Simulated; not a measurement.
# PIr2 (Fm-3m): notebook

Aim: see how the results for PIr2 move with the level of theory and the settings. Levels: PBEsol, revPBE+U, PBE, RPBE. Tasks: single point.

Program: an electronic-structure code. These are calculated values, not measurements. Logs are shortened: lines on timing, memory, paths and dates and some standing lists are left out, and cuts for length are marked.

## 1. The structure

The structure is cubic, space group Fm-3m (No. 225). Conventional cell: a = 5.535 Å, b = 5.535 Å, c = 5.535 Å, α = 90.00°, β = 90.00°, γ = 90.00°. Ir (site symmetry -43m) is surrounded by 4 P at 2.40 Å. Around P (site symmetry m-3m) lie 8 Ir at 2.40 Å.

## 2. Single point, PBEsol

The input, input.yaml:

```yaml
crystal:
  lattice:
    - [0.0, 2.7675, 2.7675]
    - [2.7675, 0.0, 2.7675]
    - [2.7675, 2.7675, 0.0]
  atoms:
    - { symbol: Ir, position: [0.75, 0.75, 0.75] }
    - { symbol: Ir, position: [0.25, 0.25, 0.25] }
    - { symbol: P, position: [0.0, 0.0, 0.0] }
hamiltonian:
  xc: pbesol
  pseudopotentials: { kind: paw }
kpoints:
  mp_grid: { grid: [8, 8, 8] }
scf:
  occupations: { method: gaussian, width: 0.05 }
output:
  forces: true
  stress: true
  eigenvalues: true
```

Potentials or basis: built-in PAW.

Started as:

```console
$ dft run input.yaml --threads 2 --pin off --max-ram 5632MiB --backend cpu --events-out ev --progress --plain --runs-dir out
```

Log:

```text
Warning: RAYON_NUM_THREADS=2 ignored (pool sized by the plan → 2); use --threads N
Engine: dft, x86_64-unknown-linux-gnu
Pseudopotentials: kind: paw
Pseudopotential: Ir, paw, valence charge 17, recommended cutoff 420 eV (normal), Ir.paw
Pseudopotential: P, paw, valence charge 5, recommended cutoff 420 eV (normal), P.paw
Functional definition: PBEsol
  exchange = pbesol_x
  correlation = pbesol_c
Crystal: 3 atoms, lattice volume = 42.393 Å³
Basis set: ecut = 420 eV, 869 PW (Γ), exchange–correlation on 54×54×54 points (8 copies of the dense FFT grid, shifted against one another)
Bands: 24, of which v1, the nominal top of the filled ones, is band 20 counted from 1 (19 counted from 0)
Symmetry: 48 space group operations
Space group: Fm-3m (ITA 225), of the structure as read, at distance tolerance 3.5e-5 Å
k-points: 29 of 512
Non-local potential: Ir, projectors of the file, l = 0: 3, l = 1: 2, l = 2: 2, l = 3: 1
Non-local potential: P, projectors of the file, l = 0: 2, l = 1: 2, l = 2: 2
PAW form: soft (Blöchl's): semilocal exchange-correlation on the pseudo side does not see the compensation charge
PAW frozen core: Ir, regenerated for the run's functional, and the local potential with it (the file was generated under x = pbe(κ = 0.804, μ = 0.2195149727645171), c = pbe(β = 0.06672455060314922))
PAW frozen core: P, regenerated for the run's functional, and the local potential with it (the file was generated under x = pbe(κ = 0.804, μ = 0.2195149727645171), c = pbe(β = 0.06672455060314922))
PAW one-centre angular grid: Ir, 590 points (default); XC on 64 Gauss nodes
PAW one-centre angular grid: P, 110 points (default); XC on 64 Gauss nodes
Initial density: superposition of atomic densities (neutral atoms: chi_scale 0, normalization atom), corrected by the library's trained network
Initial wavefunctions: pseudopotential atomic-orbital guess
Functional: x = pbesol(κ = 0.804, μ = 0.12345679012345678), c = pbesol(β = 0.046)
SCF iter   1: F=—  HF=-24339.424700 eV  |F-HF|=—  |Δ(HF+E_count)|=         —  Δρ=4.24e-3  dr2=3.84e-3  ethr=1.77e-3  ⟨swp⟩=5.7  Hψ=3010  notcnv=0
preconditioner: auto → none  [insulator: Δε(μ)=0.088 eV  Ē_g=8.592 eV  σ=0.050 eV  W_gap=0.75  n_scr=14 (ndim 8)  ℏωp=27.4 eV  f_vac=0.002  D(μ)=0.22/eV (n_scr^D=0)  ε∞_Penn≈11.1]
SCF iter   2: F=—  HF=-24339.424146 eV  |F-HF|=—  |Δ(HF+E_count)|=   5.54e-4  Δρ=1.94e-3  dr2=3.50e-4  ethr=9.83e-6  ⟨swp⟩=2.0  Hψ=1245  notcnv=0
SCF iter   3: F=—  HF=-24339.424225 eV  |F-HF|=—  |Δ(HF+E_count)|=   7.90e-5  Δρ=5.10e-4  dr2=2.31e-5  ethr=8.99e-7  ⟨swp⟩=2.3  Hψ=1031  notcnv=0
SCF iter   4: F=—  HF=-24339.424234 eV  |F-HF|=—  |Δ(HF+E_count)|=   8.39e-6  Δρ=5.89e-5  dr2=8.64e-7  ethr=5.93e-8  ⟨swp⟩=2.5  Hψ=1153  notcnv=0
iter 5 did not close the SCF: its close was put off for the readings that it lacked (scf_convergence_deferred on its scf_iter line)
SCF iter   5: F=-24339.424234 eV  HF=-24339.424234 eV  |F-HF|=1.22e-8  |Δ(HF+E_count)|=   4.94e-8  Δρ=1.21e-5  dr2=1.55e-8  ethr=2.22e-9  ⟨swp⟩=2.6  Hψ=1125  notcnv=0
SCF iter   6: F=-24339.424234 eV  HF=-24339.424234 eV  |F-HF|=9.82e-11  |Δ(HF+E_count)|=   1.40e-8  Δρ=7.17e-7  dr2=1.90e-10  ethr=3.98e-11  ⟨swp⟩=3.4  Hψ=2585  notcnv=0
SCF 1 converged in 6 iterations: F = -24339.424234 eV  dr2 = 1.90e-10
SCF converged after 6 iterations
Free energy (F): -24339.424234 eV
Harris-Foulkes:  -24339.424234 eV  (|F-HF|=9.82e-11)
Internal energy: -24339.423972 eV  (E = F + TS)
E sigma→0 (E₀):  -24339.424103 eV
Entropy (-TS):   -0.000261 eV (-0.087 meV/atom)
Fermi energy:    20.585572 eV
--- Per-component energies (eV) ---
  E_band       = -264.292757
  E_kinetic    = 1330.363140
  E_local      = -2871.927297  (includes V_loc(G=0)·N_el)
  E_nonlocal   = 183.887530
  E_hartree    = 1118.588870
  E_xc         = -598.107540
  E_vxc        = -665.523831  (∫ρ·V_xc dr)
  E_paw        = -18732.587085  (= ΣΔE_a)
  E_vpaw       = -478.269499  (= ΣTr[D̂ρ^β])
  E_aug_tail   = 0.000129  (compensation charges beyond the density's cutoff)
  E_ewald      = -4770.218385
  E_core_change = 0.576666  (= ΣΔE_core)
  E_smearing   = -0.000261  (= −TS)
  E_closure    = 0.000000  (closes the sum)
  Σ components = -24339.424234   (vs F -24339.424234, Δ=0.00e0)
--- Forces (eV/Å), atoms counted from 1 ---
  atom   1  Ir    -0.00000000     0.00000000    -0.00000000
  atom   2  Ir     0.00000000     0.00000000    -0.00000000
  atom   3  P     -0.00000000     0.00000000    -0.00000000
  max |Σ_I F_I| component: 6.01e-17 eV/Å
--- Stress (GPa, compression-positive) ---
       -0.319769      -0.000000       0.000000
       -0.000000      -0.319769       0.000000
        0.000000       0.000000      -0.319769
  P = ⅓ Tr σ = -0.3198 GPa (-3.198 kbar)
--- Band table (eV; the first three rows and the last of 29) ---
  k-point 0: bands = ["-71.6143", "-71.5623", "-28.6570", "-28.6570", "-28.6570", "-28.3726", "-28.3726", "-28.3726", "6.0866", "12.9731", "12.9731", "12.9731", "14.6092", "14.6092", "20.0391", "20.0391", "20.0391", "20.9661", "22.2115", "22.2115", "25.0174", "25.0174", "25.0174", "25.5355"]
  k-point 1: bands = ["-71.6123", "-71.5643", "-28.6480", "-28.6467", "-28.6467", "-28.3857", "-28.3840", "-28.3840", "6.2859", "12.8920", "13.1056", "13.1056", "14.7850", "14.7850", "19.6226", "19.7684", "19.7684", "21.4516", "21.4516", "21.4659", "23.5528", "24.8962", "24.8962", "25.8028"]
  k-point 2: bands = ["-71.6066", "-71.5699", "-28.6217", "-28.6172", "-28.6172", "-28.4217", "-28.4161", "-28.4161", "6.8115", "12.7663", "13.4679", "13.4679", "15.3038", "15.3038", "18.7155", "19.0291", "19.0291", "20.1185", "20.1185", "21.0140", "22.7370", "24.9193", "24.9193", "26.4753"]
  k-point 28: bands = ["-71.5882", "-71.5882", "-28.7237", "-28.7174", "-28.5213", "-28.5213", "-28.3266", "-28.3233", "8.1427", "12.9860", "12.9860", "14.9617", "16.2387", "16.2387", "16.4879", "18.0261", "18.0261", "18.8030", "19.1863", "19.5724", "22.4142", "22.4142", "27.9284", "27.9284"]
```

Run time: 0.7 s. Hardware: 2 threads of Intel Xeon Platinum 8488C (Sapphire Rapids), shared host; peak memory 0.37 GiB.

What came out:

| Item | Value |
| --- | --- |
| Free energy | -24339.4242 eV |
| Pressure | -0.3 GPa |
| Band gap on the k mesh | none (metal or under the smearing width) |

Caveat: the PAW data sets come from PBE, with cores solved anew for the run's functional, which leaves a small shift of forces and pressure. The run has no spin-orbit coupling, so splittings on Ir are missing.

## 3. Single point, revPBE+U

Changes to input.yaml since step 2:

```diff
@@ -10,4 +10,5 @@
 hamiltonian:
-  xc: pbesol
+  xc: revpbe
   pseudopotentials: { kind: paw }
+  hubbard: { sites: [{ species: Ir, l: d, u_eff: 4.3 }] }
 kpoints:
```

Potentials or basis: built-in PAW.

Started as:

```console
$ dft run input.yaml --threads 2 --pin off --max-ram 5632MiB --backend cpu --events-out ev --progress --plain --runs-dir out
```

Log:

```text
Warning: RAYON_NUM_THREADS=2 ignored (pool sized by the plan → 2); use --threads N
Ir: projections on atomic orbitals take those of the free atom [Kr 4d10 4f14] 5s2 5p6 5d7 6s2, of charge +0.00 (hamiltonian.pseudopotentials.projection_atoms); the dataset's partial waves leave at most 8.4e-5 of an orbital's norm unspanned inside its sphere
P: projections on atomic orbitals take those of the free atom [Ne] 3s2 3p3, of charge +0.00 (hamiltonian.pseudopotentials.projection_atoms); the dataset's partial waves leave at most 1.0e-7 of an orbital's norm unspanned inside its sphere
[... 4 set-up lines as earlier in the session ...]
Functional definition: revPBE
  parameter kappa = 1.245
  parameter beta = 0.06672455060314922
  exchange = pbe_x(kappa = kappa, mu = beta*pi^2/3)
  correlation = pbe_c(beta = beta)
Crystal: 3 atoms, lattice volume = 42.393 Å³
Basis set: ecut = 420 eV, 869 PW (Γ), exchange–correlation on 54×54×54 points (8 copies of the dense FFT grid, shifted against one another)
Bands: 24, of which v1, the nominal top of the filled ones, is band 20 counted from 1 (19 counted from 0)
[... 2 set-up lines as earlier in the session ...]
k-points: 29 of 512
[... 7 set-up lines as earlier in the session ...]
Initial density: superposition of atomic densities (chi_scale 0.1, normalization cell, long waves kept (reshape's long-wave potential 0.00 eV rms))
[... 1 set-up line as earlier in the session ...]
Functional: x = revpbe(κ = 1.245, μ = 0.2195149727645171), c = pbe(β = 0.06672455060314922)
iter 1 solved again at ethr=1.69e-3 eV; its pass at ethr=3.10e-3 eV (dr2=6.59e-1 eV) is discarded
SCF iter   1: F=—  HF=-24642.030412 eV  |F-HF|=—  |Δ(HF+E_count)|=         —  Δρ=4.72e-2  dr2=6.55e-1  ethr=1.69e-3  ⟨swp⟩=1.0  Hψ=3932  notcnv=0
preconditioner: auto → Kerker (q_TF=auto, 2.691 Å⁻¹)  [metal: Δε(μ)=0.013 eV  Ē_g=8.960 eV  σ=0.050 eV  W_gap=0.14  n_scr=14 (ndim 8)  ℏωp=27.4 eV  f_vac=0.000  D(μ)=2.09/eV (n_scr^D=14)]
SCF iter   2: F=—  HF=-24642.474732 eV  |F-HF|=—  |Δ(HF+E_count)|=   4.44e-1  Δρ=2.95e-2  dr2=2.64e-1  ethr=1.68e-3  ⟨swp⟩=2.0  Hψ=819  notcnv=0
preconditioner: auto → none  [insulator: Δε(μ)=0.092 eV  Ē_g=9.052 eV  σ=0.050 eV  W_gap=0.74  n_scr=14 (ndim 8)  ℏωp=27.4 eV  f_vac=0.000  D(μ)=0.94/eV (n_scr^D=8)  ε∞_Penn≈10.1]
SCF iter   3: F=—  HF=-24642.584133 eV  |F-HF|=—  |Δ(HF+E_count)|=   1.09e-1  Δρ=3.76e-3  dr2=6.48e-3  ethr=6.78e-4  ⟨swp⟩=2.2  Hψ=1198  notcnv=0  defer=5
SCF iter   4: F=—  HF=-24642.588212 eV  |F-HF|=—  |Δ(HF+E_count)|=   4.08e-3  Δρ=4.52e-3  dr2=1.38e-2  ethr=1.66e-5  ⟨swp⟩=2.0  Hψ=1454  notcnv=0  defer=13
SCF iter   5: F=—  HF=-24642.584528 eV  |F-HF|=—  |Δ(HF+E_count)|=   3.68e-3  Δρ=3.88e-4  dr2=4.84e-5  ethr=1.66e-5  ⟨swp⟩=2.0  Hψ=1111  notcnv=0  defer=13
SCF iter   6: F=—  HF=-24642.584533 eV  |F-HF|=—  |Δ(HF+E_count)|=   4.61e-6  Δρ=1.27e-4  dr2=7.77e-6  ethr=1.24e-7  ⟨swp⟩=2.3  Hψ=1152  notcnv=0  defer=13
SCF iter   7: F=-24642.584530 eV  HF=-24642.584530 eV  |F-HF|=3.20e-8  |Δ(HF+E_count)|=   2.16e-6  Δρ=2.06e-5  dr2=9.13e-8  ethr=2.56e-10  ⟨swp⟩=6.0  Hψ=3619  notcnv=0
SCF 1 converged in 7 iterations: F = -24642.584530 eV  dr2 = 9.13e-8
SCF converged after 7 iterations
Free energy (F): -24642.584530 eV
Harris-Foulkes:  -24642.584530 eV  (|F-HF|=3.20e-8)
Internal energy: -24642.583845 eV  (E = F + TS)
E sigma→0 (E₀):  -24642.584188 eV
Entropy (-TS):   -0.000685 eV (-0.228 meV/atom)
Fermi energy:    20.065272 eV
--- Per-component energies (eV) ---
  E_band       = -267.129445
  E_kinetic    = 1335.964551
  E_local      = -2881.569427  (includes V_loc(G=0)·N_el)
  E_nonlocal   = 176.691513
  E_hartree    = 1132.687388
  E_xc         = -602.829794
  E_vxc        = -667.567518  (∫ρ·V_xc dr)
  E_hubbard    = 6.105281  (on-site DFT+U / exact-exchange correction)
  E_vhub       = -23.181911  (the Hubbard potential's part of the band-sum identity)
  E_paw        = -19039.345295  (= ΣΔE_a)
  E_vpaw       = -472.845863  (= ΣTr[D̂ρ^β])
  E_aug_tail   = 0.000143  (compensation charges beyond the density's cutoff)
  E_ewald      = -4770.218385
  E_core_change = -0.069821  (= ΣΔE_core)
  E_smearing   = -0.000685  (= −TS)
  E_closure    = 0.000000  (closes the sum)
  Σ components = -24642.584530   (vs F -24642.584530, Δ=0.00e0)
--- Forces (eV/Å), atoms counted from 1 ---
  atom   1  Ir     0.00000000    -0.00000000     0.00000000
  atom   2  Ir     0.00000000    -0.00000000     0.00000000
  atom   3  P     -0.00000000     0.00000000    -0.00000000
  max |Σ_I F_I| component: 2.31e-17 eV/Å
--- Stress (GPa, compression-positive) ---
        8.807400      -0.000000       0.000000
       -0.000000       8.807400      -0.000000
        0.000000       0.000000       8.807400
  P = ⅓ Tr σ = 8.8074 GPa (88.074 kbar)
--- Band table (eV; the first three rows and the last of 29) ---
  k-point 0: bands = ["-70.8109", "-70.7579", "-27.9570", "-27.9570", "-27.9570", "-27.6682", "-27.6682", "-27.6682", "6.1270", "12.1477", "12.1477", "12.1477", "14.0368", "14.0368", "19.0103", "19.0103", "19.0103", "21.1828", "21.7629", "21.7629", "24.7096", "24.7096", "24.7096", "25.7792"]
  k-point 1: bands = ["-70.8089", "-70.7599", "-27.9480", "-27.9472", "-27.9472", "-27.6816", "-27.6802", "-27.6802", "6.2997", "12.1445", "12.2989", "12.2989", "14.2035", "14.2035", "18.6261", "18.7545", "18.7545", "21.0080", "21.0080", "21.6200", "23.5081", "24.5978", "24.5978", "25.7986"]
  k-point 2: bands = ["-70.8033", "-70.7657", "-27.9220", "-27.9186", "-27.9186", "-27.7187", "-27.7141", "-27.7141", "6.7363", "12.2474", "12.7176", "12.7176", "14.6954", "14.6954", "17.7598", "18.0555", "18.0555", "19.6071", "19.6071", "20.8346", "22.8659", "24.5939", "24.5939", "26.4939"]
  k-point 28: bands = ["-70.7882", "-70.7882", "-28.0271", "-28.0204", "-27.8216", "-27.8216", "-27.6212", "-27.6175", "7.6774", "12.8867", "12.8867", "13.9551", "15.6703", "15.6703", "16.4846", "17.1187", "17.1187", "17.7355", "18.5184", "18.5645", "22.0911", "22.0911", "28.0990", "28.0990"]
Occupation matrices written to <dir>
```

It took 1.4 s on 2 threads of Intel Xeon Platinum 8488C (Sapphire Rapids), shared host; peak memory 0.39 GiB.

What came out:

* Free energy: -24642.5845 eV
* Pressure: 8.8 GPa
* Band gap on the k mesh: none (metal or under the smearing width)

Eigenvalues of the final occupation matrices:
| site | spin | trace | eigenvalues |
| --- | --- | --- | --- |
| site 1 | 1 | 4.12 | 0.75 0.75 0.87 0.87 0.87 |
| site 2 | 1 | 4.12 | 0.75 0.75 0.87 0.87 0.87 |

Caveat: U without spin polarisation on a metal has little footing; the PAW data sets come from PBE, with cores solved anew for the run's functional, which leaves a small shift of forces and pressure; the U is typed as a test and isn't derived for this compound. Spin-orbit coupling is left out, which matters for the levels of Ir.

[end of part 1 of 2]
